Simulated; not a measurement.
## InTe under pressure: fit and missing row

InTe, Pm-3m, a = 3.883 Å. The structure is a COD entry; whether it is the stable form wasn't checked. The program: PBE, PAW, 420 eV, Γ-centred 12×12×12 mesh on 2 atoms, Gaussian smearing 0.10 eV; no spin polarisation. Cell and atoms are relaxed at each pressure, and no other structure is tried, so the rows at high pressure may lie past a change of phase.

| V (Å³/atom) | P (GPa) |
| --- | --- |
| ? | 90.01 |
| 18.730 | 50.01 |
| 21.360 | 24.99 |
| 23.917 | 12.00 |
| 26.864 | 3.93 |
| 28.578 | 0.97 |
| 29.276 | 0.03 |
| 30.157 | -1.00 |

Q: Take V0 = 29.276 Å³/atom, count pressures from its P0 = 0.03 GPa, fit the third-order Birch–Murnaghan form to the other rows, and predict the missing volume.

A: With the Eulerian strain f = ½[(V0/V)^(2/3) − 1] and y = (P − P0)/[3f(1 + 2f)^(5/2)], the form is the line y = B0 + 1.5 B0 (B0′ − 4) f. Rows (f, y): 0.17342, 45.6; 0.11694, 42.1; 0.07215, 39.5; 0.02950, 38.2; 0.00811, 37.1; -0.00979, 36.8. Means f = 0.06505, y = 39.883; Σ(Δf)² = 0.02459, ΣΔfΔy = 1.181; the slope is their ratio. y = 36.76 + 48.02 f GPa, so B0 = 36.8 GPa and B0′ = 4 + 2 × (48.02)/(3 × 36.76) = 4.87. P = 90.01 GPa is met at f = 0.23660 (y = 48.12), so V = V0 (1 + 2f)^(−3/2) = 16.373 Å³/atom. The run gave 16.433 Å³/atom, so the fit is 0.060 Å³/atom too low, within twice the rms miss on the fitted rows (0.034 Å³/atom). The form still works here, 78 % of the fitted range beyond its end.

The mesh isn't the same in all rows (12×12×12, 14×14×14).

Timing: 8 of the runs behind this (inputs of 2 atoms) took 14 to 31 s of wall time each (median 23 s), on one thread of Arm Neoverse V2 (where recorded). Of these: PBE cell relaxation, 14 s. Some hosts were shared, and the program was a development build.
